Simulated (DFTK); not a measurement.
# AlIr (Pm-3m) in DFTK: further runs

Runs on AlIr. Level: PBE. Tasks: single point.

Program: DFTK 0.8.2. These are calculated values, not measurements. Logs are shortened: lines on timing, memory, paths and dates and some standing lists are left out, and cuts for length are marked.

### 1 Starting point

It takes space group Pm-3m (No. 221, cubic). Conventional cell: a = 2.995 Å, b = 2.995 Å, c = 2.995 Å, α = 90.00°, β = 90.00°, γ = 90.00°. Ir (site symmetry m-3m) has 8 Al at 2.59 Å as nearest neighbours. Al (site symmetry m-3m) has 8 Ir at 2.59 Å as nearest neighbours.

The cell comes from a database or a generator and needn't be the stable form of this composition.

### 2 Single point, PBE

File run.jl:

```julia
using DFTK
using PseudoPotentialData
using Unitful, UnitfulAtomic
using LinearAlgebra, Printf
include("save.jl")
disable_threading()

# lattice vectors are the columns
lattice = austrip(1u"Å") * [    2.99455485            0.0            0.0;
                      0.0     2.99455485            0.0;
                      0.0            0.0     2.99455485]
symbols   = [:Ir, :Al]
positions = [[0.5, 0.5, 0.5],
             [0.0, 0.0, 0.0]]
pseudopotentials = Dict(:Al => "Al.upf", :Ir => "Ir.upf")
elements = Dict(s => ElementPsp(s, pseudopotentials; rcut=10.0) for s in unique(symbols))
atoms    = [elements[s] for s in symbols]

build_model(lattice, positions; symmetries=true) =
    model_DFT(lattice, atoms, positions;
              functionals=PBE(),
              temperature=austrip(0.05u"eV"),
              smearing=Smearing.FermiDirac(),
              symmetries)
Ecut  = 34.0  # hartree
kgrid = [9, 9, 9]
tol   = 1e-6
to_GPa = ustrip(uconvert(u"GPa", 1u"hartree/bohr^3"))

model = build_model(lattice, positions)
basis = PlaneWaveBasis(model; Ecut, kgrid)
display(basis)
scfres = self_consistent_field(basis;
                               tol,
                               nbandsalg=AdaptiveBands(model; n_bands_converge=15))
display(scfres.energies)
@printf "Fermi level: %.6f eV\n" ustrip(auconvert(u"eV", something(scfres.εF, NaN)))
forces = compute_forces_cart(scfres)
println("Forces (eV/Å)")
for (s, f) in zip(symbols, forces)
    @printf "%-3s %12.6f %12.6f %12.6f\n" s ustrip.(auconvert.(u"eV/Å", f))...
end
stress = compute_stresses_cart(scfres)
println("Stress (GPa)")
display(round.(stress * to_GPa; digits=4))
println("Levels at the first k-point (eV): ", round.(ustrip.(auconvert.(u"eV", scfres.eigenvalues[1][1:scfres.n_bands_converge])); digits=4))
save_scf!(scfres; forces, stress)
```

Potentials or basis: in-house norm-conserving set (PBE, scalar relativistic).

Launch:

```bash
$ julia --threads=1 run.jl  # save.jl only writes the numbers to a file and isn't shown; printed stress counts tension as positive; times include loading and compiling
```

What it wrote:

```text
[... set-up lines left out ...]
n     Energy            log10(ΔE)   log10(Δρ)   Diag   Δtime
---   ---------------   ---------   ---------   ----   ------
  1   -138.2240038388                   -1.05    4.5    2.52s
  2   -138.2250569728       -2.98       -1.43    1.0    1.90s
  3   -138.2254117967       -3.45       -2.36    3.3    1.23s
  4   -138.2254213866       -5.02       -2.90    2.9    1.99s
  5   -138.2254218701       -6.32       -3.92    2.6    1.03s
  6   -138.2254218929       -7.64       -4.58    3.4    1.85s
  7   -138.2254218933       -9.43       -5.31    2.7    1.15s
  8   -138.2254218933      -10.97       -5.98    3.1    1.97s
  9   -138.2254218933      -12.32       -6.80    2.9    1.95s
Energy breakdown (in Ha):
    Kinetic             33.1898480
    AtomicLocal         -78.2811212
    AtomicNonlocal      6.3865199
    Ewald               -81.9341212
    PspCorrection       3.2784496
    Hartree             23.4207940
    Xc                  -44.2856466
    Entropy             -0.0001443

    total               -138.225421893266
Fermi level: 14.516554 eV
Forces (eV/Å)
Ir     -0.000000    -0.000000    -0.000000
Al      0.000000    -0.000000    -0.000000
Stress (GPa)
3×3 StaticArraysCore.SMatrix{3, 3, Float64, 9} with indices SOneTo(3)×SOneTo(3):
 -5.0248   0.0      0.0
  0.0     -5.0248   0.0
  0.0      0.0     -5.0248
Levels at the first k-point (eV): [-78.1907, -34.9832, -34.9832, -34.9832, 2.2851, 8.7198, 8.7198, 12.7631, 12.7631, 12.7631, 18.7927, 18.7927, 18.7927, 24.4408, 24.4408]
```

Run time: 54 s. Hardware: 1 thread of Intel Xeon 6975P-C (Granite Rapids), shared host; peak memory 1.6 GiB.

Results:

```
Free energy            : -3761.3053 eV
Pressure               : 5.0 GPa
Band gap on the k mesh : none (metal or under the smearing width)
```

Levels at points of the mesh, in eV from the Fermi level:
| k point | band 8 | band 9 | band 10 | band 11 | band 12 | band 13 |
| --- | --- | --- | --- | --- | --- | --- |
| (0.00, 0.00, 0.00) | -1.75 | -1.75 | -1.75 | 4.28 | 4.28 | 4.28 |

Spin-orbit coupling is left out, which matters for the levels of Ir.

### 3 Single point, PBE

run.jl, as its differences from that of step 2:

```diff
@@ -14,4 +14,4 @@
              [0.0, 0.0, 0.0]]
-pseudopotentials = Dict(:Al => "Al.upf", :Ir => "Ir.upf")
-elements = Dict(s => ElementPsp(s, pseudopotentials; rcut=10.0) for s in unique(symbols))
+pseudopotentials = PseudoFamily("cp2k.nc.sr.pbe.v0_1.largecore.gth")
+elements = Dict(s => ElementPsp(s, pseudopotentials) for s in unique(symbols))
 atoms    = [elements[s] for s in symbols]
@@ -24,3 +24,3 @@
               symmetries)
-Ecut  = 34.0  # hartree
+Ecut  = 38.0  # hartree
 kgrid = [9, 9, 9]
@@ -34,3 +34,3 @@
                                tol,
-                               nbandsalg=AdaptiveBands(model; n_bands_converge=15))
+                               nbandsalg=AdaptiveBands(model; n_bands_converge=11))
 display(scfres.energies)
```

Potentials or basis: cp2k.nc.sr.pbe.v0_1.largecore.gth (PBE, GTH, large core).

Launch:

```bash
$ julia --threads=1 run.jl  # save.jl only writes the numbers to a file and isn't shown; printed stress counts tension as positive; times include loading and compiling
```

What it wrote:

```text
PlaneWaveBasis discretization:

    Ecut                 : 38.0 Ha
    fft_size             : (36, 36, 36), 46656 total points
    kgrid                : MonkhorstPack([9, 9, 9])
    num.   red. kpoints  : 729
    num. irred. kpoints  : 35

    Discretized Model(gga_x_pbe+gga_c_pbe, 3D):
        lattice (in Bohr)    : [5.65889   , 0         , 0         ]
                               [0         , 5.65889   , 0         ]
                               [0         , 0         , 5.65889   ]
        unit cell volume     : 181.21 Bohr³

        atoms                : AlIr
        pseudopot. family    : PseudoFamily("cp2k.nc.sr.pbe.v0_1.largecore.gth")

        num. electrons       : 12
        spin polarization    : none
        temperature          : 0.0018375 Ha
        smearing             : DFTK.Smearing.FermiDirac()

        terms                : Kinetic()
                               AtomicLocal()
                               AtomicNonlocal()
                               Ewald(nothing)
                               PspCorrection()
                               Hartree()
                               Xc(gga_x_pbe, gga_c_pbe)
                               Entropy()
n     Energy            log10(ΔE)   log10(Δρ)   Diag   Δtime
---   ---------------   ---------   ---------   ----   ------
  1   -21.73537556857                   -0.15    4.7    2.84s
  2   -22.37621972414       -0.19       -1.09    3.1    2.65s
  3   -22.37836750663       -2.67       -1.54    2.7    2.20s
  4   -22.37838787364       -4.69       -2.29    1.0    1.02s
  5   -22.37839954330       -4.93       -2.93    2.6    1.95s
  6   -22.37840030458       -6.12       -3.52    2.2    2.12s
  7   -22.37840032083       -7.79       -4.30    2.5    1.33s
  8   -22.37840032280       -8.70       -5.08    3.0    2.43s
  9   -22.37840032286      -10.23       -5.57    2.7    2.24s
 10   -22.37840032287      -11.59       -6.23    2.1    1.26s
Energy breakdown (in Ha):
    Kinetic             16.6096503
    AtomicLocal         0.1120342
    AtomicNonlocal      -15.3418283
    Ewald               -26.3886905
    PspCorrection       5.0787551
    Hartree             2.2824817
    Xc                  -4.7307137
    Entropy             -0.0000893

    total               -22.378400322865
Fermi level: 4.307027 eV
Forces (eV/Å)
Ir      0.000000     0.000000     0.000000
Al      0.000000    -0.000000    -0.000000
Stress (GPa)
3×3 StaticArraysCore.SMatrix{3, 3, Float64, 9} with indices SOneTo(3)×SOneTo(3):
 -7.3947  -0.0      0.0
 -0.0     -7.3947   0.0
  0.0      0.0     -7.3947
Levels at the first k-point (eV): [-8.076, -1.4957, -1.4957, 2.3955, 2.3955, 2.3955, 8.6638, 8.6638, 8.6638, 14.4086, 14.4086]
```

Run time: 38 s. Hardware: 1 thread of Intel Xeon 6975P-C (Granite Rapids), shared host; peak memory 1.6 GiB.

Results:

```
Free energy            : -608.9473 eV
Pressure               : 7.4 GPa
Band gap on the k mesh : none (metal or under the smearing width)
```

Levels at points of the mesh, in eV from the Fermi level:
```csv
k point,band 2,band 3,band 4,band 5,band 6,band 7,band 8,band 9,band 10,band 11
"(0.00, 0.00, 0.00)",-5.80,-5.80,-1.91,-1.91,-1.91,4.36,4.36,4.36,10.10,10.10
```

Caveat: GTH potentials come without recommended cutoffs, and this one wasn't checked for convergence; this set keeps more shells in the core, which shifts pressures and gaps. Spin-orbit coupling is left out, which matters for the levels of Ir.

### 4 Single point, PBE

run.jl, as its differences from that of step 3:

```diff
@@ -14,3 +14,3 @@
              [0.0, 0.0, 0.0]]
-pseudopotentials = PseudoFamily("cp2k.nc.sr.pbe.v0_1.largecore.gth")
+pseudopotentials = PseudoFamily("cp2k.nc.sr.pbe.v0_1.semicore.gth")
 elements = Dict(s => ElementPsp(s, pseudopotentials) for s in unique(symbols))
@@ -24,3 +24,3 @@
               symmetries)
-Ecut  = 38.0  # hartree
+Ecut  = 58.0  # hartree
 kgrid = [9, 9, 9]
@@ -34,3 +34,3 @@
                                tol,
-                               nbandsalg=AdaptiveBands(model; n_bands_converge=11))
+                               nbandsalg=AdaptiveBands(model; n_bands_converge=15))
 display(scfres.energies)
```

Potentials or basis: cp2k.nc.sr.pbe.v0_1.semicore.gth (PBE, GTH).

Launch:

```bash
$ julia --threads=1 run.jl  # save.jl only writes the numbers to a file and isn't shown; printed stress counts tension as positive; times include loading and compiling
```

Wall time 92 s (1 thread of Intel Xeon 6975P-C (Granite Rapids), shared host); peak memory 1.8 GiB.

The run converged, but some of its settings lie outside the range that counts as converged, so its numbers aren't taken as properties of the crystal.

What came out:

```yaml
Free_energy: -2928.5855 eV
Band_gap_on_the_k_mesh: none (metal or under the smearing width)
```

Caveat: the cutoff is short for these potentials, so energies and forces aren't converged, fitted volumes are rough and the log's stress (off by 3 to 10 GPa or more in trials) isn't used.
